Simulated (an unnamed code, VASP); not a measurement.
# Two plane-wave programs on CaF2 (Fluorite)

```
CELL_PARAMETERS angstrom
0.00000 2.73100 2.73100
2.73100 0.00000 2.73100
2.73100 2.73100 0.00000
ATOMIC_POSITIONS crystal
Ca 0.00000 0.00000 0.00000
F 0.75000 0.75000 0.75000
F 0.25000 0.25000 0.25000
```

Alike in both runs: functional PBE; k mesh 8 × 8 × 8; occupations gaussian, width 0.02 eV; no spin polarisation.

|  | VASP | unnamed code |
| --- | --- | --- |
| version | VASP 6.6.1 | unnamed code |
| potentials or method | VASP PAW PBE potentials, release 64 (Ca_sv, F) | unnamed-code PAW |
| plane-wave cutoff (eV) | 520 | 420 |
| valence electrons in the cell | 24 | 24 |
| task | electric field gradients | single point |

|  | VASP | unnamed code | unnamed code less VASP |
| --- | --- | --- | --- |
| gap on the k mesh at the Fermi level (eV) | 7.28 | 7.30 | +0.023 |
| least direct gap on the mesh (eV) | 7.53 | 7.56 | +0.021 |
| pressure (GPa) | 2.5 | 2.2 | -0.27 |

With one functional, cell and mesh, what is left measures potentials, basis and numerics.

Caveats: the pressure holds a Pulay correction of +0.6 GPa for the finite cutoff (unnamed code). A k mesh can miss the band edges. As with any semilocal functional, this PBE gap is likely too small.

Run times:

- unnamed code: 0.58 s of wall time on 2 threads of an Arm Neoverse V2, started by `dft run input.yaml --threads 2 --pin off --max-ram 5632MiB --backend cpu --events-out ev --progress --plain --runs-dir out`.

Each run was timed once on a shared host, so it is rough. A run may also have computed things that aren't shown. The unnamed code was a development build. These times show the scale of the cost.
